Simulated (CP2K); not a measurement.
AlRh:

```
Rh Al
1.0
     2.97732    0.00000    0.00000
     0.00000    2.97732    0.00000
     0.00000    0.00000    2.97732
Rh Al
1 1
Cartesian
  1.4887 1.4887 1.4887
  0.0000 0.0000 0.0000
```

The cell comes from a database or a generator and needn't be the stable form of this composition.

| Quantity | Value |
| --- | --- |
| Program | CP2K 2026.2 |
| Task | single point |
| Functional | PBEsol |
| Potentials or basis | POTENTIAL_UZH Rh GTH-PBE-q17, Al GTH-PBE-q3; TZVP-MOLOPT-PBE-GTH basis |
| Density cutoff | 6123 eV |
| k mesh | 9 × 9 × 9 |
| Occupations | fermi-dirac, width 0.05 eV |
| Spin | no spin polarisation |

On this cell: pressure 1.3 GPa; largest force zero by symmetry; band gap on the k mesh none (metal or under the smearing width).

The same run follows on a disturbed copy (atoms moved at random, drawn with an rms of 0.05 Å):

```xyz
2
Lattice="2.9773 0.0000 0.0000 0.0000 2.9773 0.0000 0.0000 0.0000 2.9773" Properties=species:S:1:pos:R:3 pbc="T T T"
Rh    1.5615    1.5565    1.5215
Al   -0.0215    0.0190    0.0046
```

**Question.** What changes?

**Answer.** The energy (extrapolated to zero smearing) moves by +20.4 meV/atom; pressure 2.2 GPa; largest force 0.751 eV/Å; band gap on the k mesh none (metal or under the smearing width).

Forces on the atoms (eV/Å):
```
Rh  -0.640 -0.338 -0.197
Al   0.641  0.339  0.197
```

Stress tensor (GPa, compression positive):
```
2.00 0.75 0.44
0.75 2.31 0.23
0.44 0.23 2.39
```

Caveats: the potentials were made for another functional, which shifts forces and pressure; the basis of atomic orbitals isn't converged, which shifts pressures, moduli and gaps.

Time and hardware: of two timed runs behind this (PBEsol single point; inputs of 2 atoms), the shorter took 92 s of wall time and the longer 2.1 min, on one thread of Arm Neoverse V2. Launch command: `OMP_NUM_THREADS=1 cp2k.psmp -i alrh_scf.inp -o alrh_scf.out`. The hosts were shared, so the times are rough.
